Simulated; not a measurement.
# Zr2CN: the effect of functional

The system is Zr2CN.

```
Zr N C
1.0
     1.64498    0.94973    5.37262
    -1.64498    0.94973    5.37262
     0.00000   -1.89946    5.37262
Zr N C
2 1 1
Direct
  0.25093 0.25093 0.25093
  0.74907 0.74907 0.74907
  0.50000 0.50000 0.50000
  0.00000 0.00000 0.00000
```

The cell comes from a database or a generator and needn't be the stable form of this composition.

Alike in all runs:

```yaml
Program: an electronic-structure code
Potentials_or_basis: built-in PAW
k_mesh: 5 × 5 × 5
Occupations: fermi-dirac, width 0.05 eV
Spin: no spin polarisation
```

```tsv
functional	cutoff	pressure (GPa)	largest force (eV/Å)
LDA	420 eV (not typed: the program's choice for these potentials)	-10.4	0.03
PBEsol	420 eV (not typed: the program's choice for these potentials)	-5.9	0.02
r2SCAN	500 eV (not typed: the program's choice for these potentials)	-0.2	0.09
HSE06	420 eV (not typed: the program's choice for these potentials)	?	?
PBE0	420 eV (not typed: the program's choice for these potentials)	-3.9	0.20
r2SCAN0	500 eV (not typed: the program's choice for these potentials)	-3.5	0.24
```

What does the run with functional HSE06 give?

Pressure -3.9 GPa; largest force 0.12 eV/Å.

Caveats: all runs use coarse meshes; the PAW data sets come from PBE, with cores solved anew for the run's functional, which leaves a small shift of forces and pressure; the thresholds are loose for stress (some runs).

Wall times with 4 atoms in the input: PBEsol band structure, 3.1 s; LDA band structure, 5.6 s; r2SCAN band structure, 7.8 s; PBE0 single point, 65 s; r2SCAN0 single point, 96 s; HSE06 band structure, 7.6 min. They ran on 2 threads of AMD EPYC 7R43 (Zen 3). The times give a sense of scale, and aren't a controlled comparison. The hosts were shared, and the program was a development build.
